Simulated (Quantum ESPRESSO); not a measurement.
# SiC (Moissanite 3C) (F-43m) in Quantum ESPRESSO: notebook, part 3 of 3

Quantum ESPRESSO 7.5.

## (4) Phonons, rPW86PBE+rVV10

pw.in

```
&CONTROL
  calculation = 'scf'
  prefix = 'pwscf'
  outdir = './tmp'
  pseudo_dir = './pseudo'
  tprnfor = .true.
  tstress = .true.
  disk_io = 'low'
/
&SYSTEM
  ibrav = 0
  nat = 2
  ntyp = 2
  ecutwfc = 82
  nbnd = 9
  input_dft = 'rvv10'
  occupations = 'smearing'
  smearing = 'fd'
  degauss = 0.00367493
/
&ELECTRONS
  conv_thr = 4d-10
  electron_maxstep = 120
  mixing_beta = 0.5
/
ATOMIC_SPECIES
Si    28.0850 Si.upf
C     12.0110 C.upf
CELL_PARAMETERS angstrom
   0.0000000000    2.1790000000    2.1790000000
   2.1790000000    0.0000000000    2.1790000000
   2.1790000000    2.1790000000    0.0000000000
ATOMIC_POSITIONS crystal
Si     0.0000000000    0.0000000000    0.0000000000
C      0.7500000000    0.7500000000    0.7500000000
K_POINTS automatic
6 6 6 1 1 1
```

relax.in

```
&CONTROL
  calculation = 'vc-relax'
  prefix = 'pwscf'
  outdir = './tmp'
  pseudo_dir = './pseudo'
  tprnfor = .true.
  tstress = .true.
  disk_io = 'low'
  nstep = 40
  forc_conv_thr = 0.0001
  etot_conv_thr = 1d-06
/
&SYSTEM
  ibrav = 0
  nat = 2
  ntyp = 2
  ecutwfc = 82
  nbnd = 9
  input_dft = 'rvv10'
  occupations = 'smearing'
  smearing = 'fd'
  degauss = 0.00367493
/
&ELECTRONS
  conv_thr = 4d-10
  electron_maxstep = 120
  mixing_beta = 0.5
/
&IONS
  ion_dynamics = 'bfgs'
/
&CELL
  cell_dynamics = 'bfgs'
  press = 0
  press_conv_thr = 0.2
/
ATOMIC_SPECIES
Si    28.0850 Si.upf
C     12.0110 C.upf
CELL_PARAMETERS angstrom
   0.0000000000    2.1790000000    2.1790000000
   2.1790000000    0.0000000000    2.1790000000
   2.1790000000    2.1790000000    0.0000000000
ATOMIC_POSITIONS crystal
Si     0.0000000000    0.0000000000    0.0000000000
C      0.7500000000    0.7500000000    0.7500000000
K_POINTS automatic
6 6 6 1 1 1
```

scf2.in

```
&CONTROL
  calculation = 'scf'
  prefix = 'pwscf'
  outdir = './tmp'
  pseudo_dir = './pseudo'
  tprnfor = .true.
  tstress = .true.
  disk_io = 'low'
/
&SYSTEM
  ibrav = 0
  nat = 2
  ntyp = 2
  ecutwfc = 82
  nbnd = 9
  input_dft = 'rvv10'
  occupations = 'fixed'
/
&ELECTRONS
  conv_thr = 1d-13
  electron_maxstep = 120
  mixing_beta = 0.5
  startingpot = 'file'
  startingwfc = 'file'
/
ATOMIC_SPECIES
Si    28.0850 Si.upf
C     12.0110 C.upf
CELL_PARAMETERS angstrom
   0.0000000000    2.2041918849    2.2041918849
   2.2041918849    0.0000000000    2.2041918849
   2.2041918849    2.2041918849    0.0000000000
ATOMIC_POSITIONS crystal
Si     0.0000000000    0.0000000000    0.0000000000
C      0.7500000000    0.7500000000    0.7500000000
K_POINTS automatic
6 6 6 1 1 1
```

ph.in

```
phonons of SiC
&INPUTPH
  prefix = 'pwscf'
  outdir = './tmp'
  tr2_ph = 1d-16
  fildyn = 'dyn'
  niter_ph = 60
  alpha_mix(1) = 0.7
  epsil = .true.
/
0.0000000000 0.0000000000 0.0000000000
```

dynmat.in

```
&INPUT
  fildyn = 'dyn'
  asr = 'crystal'
  lperm = .true.
  filout = 'dynmat.disp'
  fileig = 'dynmat.eig'
/
```

dynmat_lo.in

```
&INPUT
  fildyn = 'dyn'
  asr = 'crystal'
  filout = 'dynmat_lo.disp'
  fileig = 'dynmat_lo.eig'
  q(1) = 0
  q(2) = 0
  q(3) = 1
/
```

Potentials or basis: PseudoDojo 0.4.1 SR PBE standard.

Run with:

```
OMP_NUM_THREADS=1 pw.x -in pw.in > pw.out
OMP_NUM_THREADS=1 pw.x -in relax.in > relax.out
OMP_NUM_THREADS=1 pw.x -in scf2.in > scf2.out
OMP_NUM_THREADS=1 ph.x -in ph.in > ph.out
OMP_NUM_THREADS=1 dynmat.x -in dynmat.in > dynmat.out
OMP_NUM_THREADS=1 dynmat.x -in dynmat_lo.in > dynmat_lo.out
```

pw.out:

```text
This program is part of the open-source Quantum ESPRESSO suite
     for quantum simulation of materials; please cite
         "P. Giannozzi et al., J. Phys.:Condens. Matter 21 395502 (2009);
         "P. Giannozzi et al., J. Phys.:Condens. Matter 29 465901 (2017);
         "P. Giannozzi et al., J. Chem. Phys. 152 154105 (2020);
     in publications or presentations arising from this work. More details at

     IMPORTANT: XC functional enforced from input :
     Exchange-correlation= RVV10
                           (   1   4  13   4  26   0   0)
     Any further DFT definition will be discarded
     Please, verify this is what you really want

     Message from routine setup:
     using ibrav=0 with symmetry is DISCOURAGED, use correct ibrav instead

     G-vector sticks info
     --------------------
     sticks:   dense  smooth     PW     G-vecs:    dense   smooth      PW
     Sum         769     769    241                14067    14067    2421

     Using Slab Decomposition

     bravais-lattice index     =            0
     lattice parameter (alat)  =       5.8233  a.u.
     unit-cell volume          =     139.6363 (a.u.)^3
     number of atoms/cell      =            2
     number of atomic types    =            2
     number of electrons       =         8.00
     number of Kohn-Sham states=            9
     kinetic-energy cutoff     =      82.0000  Ry
     charge density cutoff     =     328.0000  Ry
     scf convergence threshold =      4.0E-10
     mixing beta               =       0.5000
     number of iterations used =            8  plain     mixing
     Exchange-correlation= RVV10
                           (   1   4  13   4  26   0   0)

     celldm(1)=   5.823326  celldm(2)=   0.000000  celldm(3)=   0.000000
     celldm(4)=   0.000000  celldm(5)=   0.000000  celldm(6)=   0.000000

     crystal axes: (cart. coord. in units of alat)
               a(1) = (   0.000000   0.707107   0.707107 )
               a(2) = (   0.707107   0.000000   0.707107 )
               a(3) = (   0.707107   0.707107   0.000000 )

     reciprocal axes: (cart. coord. in units 2 pi/alat)
               b(1) = ( -0.707107  0.707107  0.707107 )
               b(2) = (  0.707107 -0.707107  0.707107 )
               b(3) = (  0.707107  0.707107 -0.707107 )

     PseudoPot. # 1 for Si read from file:
     Si.upf
     Pseudo is Norm-conserving + core correction, Zval =  4.0
     Generated using ONCVPSP code by D. R. Hamann
     Using radial grid of 1510 points,  6 beta functions with:
                l(1) =   0
                l(2) =   0
                l(3) =   1
                l(4) =   1
                l(5) =   2
                l(6) =   2

     PseudoPot. # 2 for C  read from file:
     C.upf
     Pseudo is Norm-conserving + core correction, Zval =  4.0
     Generated using ONCVPSP code by D. R. Hamann
     Using radial grid of 1248 points,  4 beta functions with:
                l(1) =   0
                l(2) =   0
                l(3) =   1
                l(4) =   1

     atomic species   valence    mass     pseudopotential
     Si                4.00    28.08500     Si( 1.00)
     C                 4.00    12.01100     C ( 1.00)

     24 Sym. Ops. (no inversion) found

   Cartesian axes

     site n.     atom                  positions (alat units)
         1        Si     tau(   1) = (   0.0000000   0.0000000   0.0000000  )
         2        C      tau(   2) = (   1.0606602   1.0606602   1.0606602  )

     number of k points=    28  Fermi-Dirac smearing, width (Ry)=  0.0037
                       cart. coord. in units 2pi/alat
        k(    1) = (   0.0589256   0.0589256   0.0589256), wk =   0.0185185
        k(    2) = (   0.1767767   0.1767767  -0.0589256), wk =   0.0555556
        k(    3) = (   0.2946278   0.2946278  -0.1767767), wk =   0.0555556
        k(    4) = (  -0.2946278  -0.2946278   0.4124790), wk =   0.0555556
        k(    5) = (  -0.1767767  -0.1767767   0.2946278), wk =   0.0555556
        k(    6) = (  -0.0589256  -0.0589256   0.1767767), wk =   0.0555556
[... 20 lines left out ...]
        k(   27) = (   0.2946278   0.2946278   0.2946278), wk =   0.0185185
        k(   28) = (  -0.2946278  -0.2946278   0.8838835), wk =   0.0555556

     Dense  grid:    14067 G-vectors     FFT dimensions: (  36,  36,  36)

     Initial potential from superposition of free atoms

     starting charge       7.9993, renormalised to       8.0000

Carrying out rVV10 run using the following parameters:
Nqs =      20    Nr_points =    1024   r_max =   100.000
b_value =  6.30000    beta =  0.00901
     q_mesh =  0.00010000  0.00030000  0.00058939  0.00100810
               0.00161396  0.00249058  0.00375900  0.00559430
               0.00824984  0.01209221  0.01765183  0.02569619
               0.03733578  0.05417739  0.07854596  0.11380545
               0.16482331  0.23864234  0.34545298  0.50000000

Gradients computed in Reciprocal space

     Starting wfcs are    8 randomized atomic wfcs +    1 random wfcs

     Self-consistent Calculation

     iteration #  1     ecut=    82.00 Ry     beta= 0.50
     Davidson diagonalization with overlap
     ethr =  1.00E-02,  avg # of iterations =  5.8

     total energy              =     -20.45260571 Ry
     estimated scf accuracy    <       0.46659832 Ry

     iteration #  2     ecut=    82.00 Ry     beta= 0.50
     Davidson diagonalization with overlap
     ethr =  5.83E-03,  avg # of iterations =  1.7
[... 43 lines left out ...]
     total energy              =     -20.56596719 Ry
     estimated scf accuracy    <          1.2E-09 Ry

     iteration #  9     ecut=    82.00 Ry     beta= 0.50
     Davidson diagonalization with overlap
     ethr =  1.44E-11,  avg # of iterations =  2.5

     End of self-consistent calculation

          k = 0.0589 0.0589 0.0589 (  1777 PWs)   bands (ev):

    -5.5988   8.8903   9.5106   9.5106  16.2122  17.1393  17.1585  17.1585
    23.4913

          k = 0.1768 0.1768-0.0589 (  1764 PWs)   bands (ev):

    -4.8887   6.6160   8.3914   9.3902  16.3405  17.4075  17.4567  18.5772
    21.6188

          k = 0.2946 0.2946-0.1768 (  1752 PWs)   bands (ev):

    -3.2510   2.9981   7.9037   8.7878  15.6828  17.0652  17.3581  19.9810
    23.3845

          k =-0.2946-0.2946 0.4125 (  1745 PWs)   bands (ev):

    -2.1672   1.3520   8.0235   8.3516  15.3541  16.6428  17.3955  20.3475
    25.0009

          k =-0.1768-0.1768 0.2946 (  1754 PWs)   bands (ev):
[... 6 lines left out ...]
    -5.2408   7.8074   8.9354   9.1799  16.0939  16.9288  17.9885  18.0874
    21.4644

          k = 0.2946 0.0589 0.0589 (  1762 PWs)   bands (ev):

    -4.5359   6.5431   8.1335   8.2476  14.8412  16.9576  18.8935  19.2777
    21.1513

          k = 0.4125 0.1768-0.0589 (  1743 PWs)   bands (ev):

    -3.2028   4.3371   6.6131   7.7286  14.4078  17.0617  18.7007  20.3502
    22.7608

          k =-0.1768-0.4125 0.5303 (  1754 PWs)   bands (ev):

    -1.5905   1.9444   5.8873   7.3967  14.6040  17.4410  19.6915  20.5477
    23.2429

          k =-0.0589-0.2946 0.4125 (  1756 PWs)   bands (ev):

    -2.6178   3.3932   5.7317   8.0555  15.3977  17.3350  19.0735  19.8249
    22.6757

          k = 0.0589-0.1768 0.2946 (  1754 PWs)   bands (ev):

    -4.1979   5.4157   7.5085   8.8314  15.7319  17.4149  18.2986  18.7251
    21.6379

          k = 0.5303 0.0589 0.0589 (  1739 PWs)   bands (ev):

    -2.2401   3.6357   6.3924   6.8382  12.2446  14.9493  21.9468  22.1617
    23.6744

          k =-0.0589-0.5303 0.6482 (  1742 PWs)   bands (ev):

    -0.8660   2.3728   5.0906   6.2678  12.8337  16.0129  21.3394  23.0483
    23.4710

          k = 0.0589-0.4125 0.5303 (  1748 PWs)   bands (ev):

    -1.1279   2.4252   4.4604   7.0401  14.1587  18.3685  20.1167  21.1213
    22.5233

          k = 0.1768-0.2946 0.4125 (  1754 PWs)   bands (ev):

    -2.4170   2.1892   7.1082   8.1590  15.3890  16.6946  18.3997  20.3072
    23.6436

          k =-0.6482 0.0589 0.0589 (  1744 PWs)   bands (ev):

    -0.9866   2.2074   5.9829   6.5512  11.6365  14.5228  23.2146  23.2278
    24.1654

          k =-0.5303 0.1768-0.0589 (  1744 PWs)   bands (ev):

    -1.9910   3.3256   5.7311   6.7296  13.3649  16.3720  19.9914  22.0036
    23.5869

          k =-0.4125 0.0589 0.0589 (  1747 PWs)   bands (ev):

    -3.5123   5.1701   7.1977   7.3871  13.4011  15.8172  20.3578  20.7316
    22.4486

          k = 0.1768 0.1768 0.1768 (  1760 PWs)   bands (ev):

    -4.5444   5.3578   9.0013   9.0013  15.6939  17.6016  17.6016  19.0710
    22.8550

          k = 0.2946 0.2946 0.0589 (  1753 PWs)   bands (ev):
[... 21 lines left out ...]
    -1.5624   2.7972   5.0507   6.7310  14.8338  17.7252  18.8188  21.5579
    22.9274

          k =-0.0589-0.2946 0.6482 (  1752 PWs)   bands (ev):

    -0.7315   2.5528   4.5438   5.7375  14.5276  18.0653  19.3516  21.0931
    23.4547

          k =-0.7660 0.1768 0.1768 (  1743 PWs)   bands (ev):

    -0.9016   2.3717   4.3727   7.0655  12.9571  17.4896  21.3267  21.6400
    23.0965

          k = 0.2946 0.2946 0.2946 (  1754 PWs)   bands (ev):

    -2.7313   1.9009   8.6078   8.6078  15.1926  17.0699  17.0699  19.8390
    25.5722

          k =-0.2946-0.2946 0.8839 (  1752 PWs)   bands (ev):

    -1.8751   1.6683   6.5488   8.1029  14.8979  17.4334  18.2598  20.8682
    24.3848

     the Fermi energy is    10.6150 ev

!    total energy              =     -20.56596719 Ry
     estimated scf accuracy    <          1.7E-11 Ry
     smearing contrib. (-TS)   =      -0.00000000 Ry
     internal energy E=F+TS    =     -20.56596719 Ry

     The total energy is F=E-TS. E is the sum of the following terms:
     one-electron contribution =       5.58993709 Ry
     hartree contribution      =       2.37595502 Ry
     xc contribution           =      -7.60063753 Ry
     ewald contribution        =     -20.93122177 Ry

     convergence has been achieved in   9 iterations

     Forces acting on atoms (cartesian axes, Ry/au):

     atom    1 type  1   force =     0.00000000   -0.00000000   -0.00000000
     atom    2 type  2   force =     0.00000000   -0.00000000    0.00000000

     Total force =     0.000000     Total SCF correction =     0.000000

     Computing stress (Cartesian axis) and pressure

          total   stress  (Ry/bohr**3)                   (kbar)     P=       74.56
   0.00050685   0.00000000   0.00000000           74.56        0.00        0.00
  -0.00000000   0.00050685   0.00000000           -0.00       74.56        0.00
   0.00000000   0.00000000   0.00050685            0.00        0.00       74.56

=------------------------------------------------------------------------------=
   JOB DONE.
=------------------------------------------------------------------------------=
```

Results:

```
Free energy                                             : -279.8310 eV
Relaxed volume                                          : 10.71 Å³/atom
Relaxed cell                                            : a = 3.117 Å, b = 3.117 Å, c = 3.117 Å, α = 60.00°, β = 60.00°, γ = 60.00°
Space group after relaxing (to 0.05 Å)                  : F-43m (No. 216)
Pressure after relaxing                                 : 0.0 GPa
Electronic dielectric tensor (diagonal)                 : 6.88
Born charges (mean of the diagonal)                     : Si +2.67; C -2.67 e
Highest phonon frequency at Γ, LO-TO splitting left out : 762 cm⁻¹
Static dielectric tensor (diagonal)                     : 10.23
```

The path:
```csv
step,energy change (eV),largest force (eV/Å),pressure (GPa),volume (Å³)
1,0.0000,0.0000,7.46,20.69
2,-0.0163,0.0000,-0.66,21.49
3,-0.0164,0.0000,-0.03,21.42
4,-0.0164,0.0000,0.00,21.42
```

Final structure:
```cif
data_structure
_symmetry_space_group_name_H-M 'P 1'
_symmetry_Int_Tables_number 1
_cell_length_a 3.1172
_cell_length_b 3.1172
_cell_length_c 3.1172
_cell_angle_alpha 60.000
_cell_angle_beta 60.000
_cell_angle_gamma 60.000
_cell_volume 21.42
loop_
_atom_site_label
_atom_site_type_symbol
_atom_site_fract_x
_atom_site_fract_y
_atom_site_fract_z
_atom_site_occupancy
Si1 Si 0.00000 0.00000 0.00000 1
C1 C 0.75000 0.75000 0.75000 1
```

Phonon frequencies in cm⁻¹ (negative: imaginary):
```tsv
q point	frequencies
(0.000, 0.000, 0.000)	-11 -11 -11 762 762 762
```

Electronic dielectric tensor:
```
6.88 0.00 0.00
0.00 6.88 0.00
0.00 0.00 6.88
```

Born effective charge tensors (e):
atom 1, Si
```
2.67 0.00 0.00
0.00 2.67 0.00
0.00 0.00 2.67
```
atom 2, C
```
-2.67  0.00  0.00
 0.00 -2.67  0.00
 0.00  0.00 -2.67
```

Optical modes at Γ, degenerate ones joined, polar ones without the macroscopic field:
```
cm⁻¹  components  symmetry     active in  IR intensity, summed ((D/Å)²/amu)
 762           3        T2  IR and Raman                              58.68
```

Zone-centre frequencies without and with the macroscopic field along z (cm⁻¹):
```tsv
	optical modes in rising order
without	762 762 762
with the field	762 762 929
```

Static dielectric tensor, electrons and zone-centre modes:
```
10.23  0.00  0.00
 0.00 10.23  0.00
 0.00  0.00 10.23
```

Caveat: the potentials were made for another functional, which shifts forces and pressure.

## (5) Overview

| level | rVV10 parameter b | pressure (GPa) |
| --- | --- | --- |
| PBE+D2 | - | 0.0 |
| PBE+D3(BJ) | - | 0.0 |
| rPW86PBE+rVV10 | 6.3 | 0.0 |

Alike in all rows: task phonons; potentials or basis PseudoDojo 0.4.1 SR PBE standard; no spin polarisation; cell relaxed; k mesh 6 × 6 × 6, shifted; cutoff (eV) 1116; smearing fermi-dirac 0.05 eV.

Caveats: the potentials were made for another functional, which shifts forces and pressure (some runs).

Total energies depend on the potentials used, so only differences within one code and one set of settings carry meaning.

## (6) Against experiment

Step 2. A measured high-frequency dielectric constant of SiC is 6.49 (quoted in “Infrared properties of SiC particles”, 1999, arxiv:astro-ph/9903031); the calculated 6.92 misses it by +6.6 %.

Step 3. Measured high-frequency dielectric constant of SiC: 6.49 (quoted in “Infrared properties of SiC particles”, 1999, arxiv:astro-ph/9903031). This calculation gives 6.91 (+6.4 %).

Step 4. Measured high-frequency dielectric constant of SiC: 6.49 (quoted in “Infrared properties of SiC particles”, 1999, arxiv:astro-ph/9903031). This calculation gives 6.88 (+6.0 %).
